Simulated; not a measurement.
Na3PaF8: field gradients at two levels of theory

Cell: a refined structure from the COD, ions relaxed with PBE at fixed cell.

```cif
data_Na3PaF8
_symmetry_space_group_name_H-M 'I4/mmm'
_symmetry_Int_Tables_number 139
_cell_length_a 5.4415
_cell_length_b 5.4415
_cell_length_c 10.8482
_cell_angle_alpha 90.000
_cell_angle_beta 90.000
_cell_angle_gamma 90.000
loop_
_atom_site_label
_atom_site_type_symbol
_atom_site_symmetry_multiplicity
_atom_site_Wyckoff_symbol
_atom_site_fract_x
_atom_site_fract_y
_atom_site_fract_z
Na1 Na 4 d 0.5000 0.0000 0.2500
Na3 Na 2 b 0.0000 0.0000 0.5000
Pa Pa 2 a 0.0000 0.0000 0.0000
F F 16 m 0.2349 0.2349 0.1178
```

One atom of each set is listed; the run and its k-mesh use a cell of 12 atoms with edges of 6.65, 6.65, 6.65 Å.

First run. Level of theory: DFT, PBE, plane waves and PAW, scalar-relativistic, 420 eV cutoff, Γ-centred 5×5×5 k-points, Fermi–Dirac smearing 0.02 eV.

```json
{"site": "Na1", "V_zz (10²¹ V/m²)": "-0.085", "η": "0.00"}
{"site": "Na3", "V_zz (10²¹ V/m²)": "0.22", "η": "0.00"}
{"site": "Pa", "V_zz (10²¹ V/m²)": "-0.075", "η": "0.00"}
{"site": "F", "V_zz (10²¹ V/m²)": "4.54", "η": "0.01"}
```

Second run. The same atoms and settings, except that the functional is LDA.

**Question.** What does the second run give?

**Answer.** 

```csv
site,V_zz,η,change of V_zz
Na1,-0.061,0.00,+0.02
Na3,0.16,0.00,-0.06
Pa,-0.024,0.00,+0.05
F,4.15,0.00,-0.39
```

The largest change of V_zz is on F, from 4.54 to 4.15. In per cent, |V_zz| changes by -9 on F (all sites that start above 0.5).

Spin–orbit coupling is left out, which shifts gradients on Pa by tens of per cent.
For the second run: At this cell the LDA pressure is -5 GPa, so with LDA the cell would shrink if it were relaxed. The largest force is 0.4 eV/Å, so the atoms aren't at the calculated equilibrium and relaxing them would move these values.

Time and hardware: of two timed runs behind this (inputs of 12 atoms), the shorter took 7.9 s of wall time and the longer 18 s, on one thread of Intel Xeon 6975P-C (Granite Rapids). Launch command: `dft run input.yaml --threads 1 --pin off --max-ram 3072MiB --backend cpu --events-out ev --progress --plain --runs-dir out`. The hosts were shared with other jobs. The program was a development build.
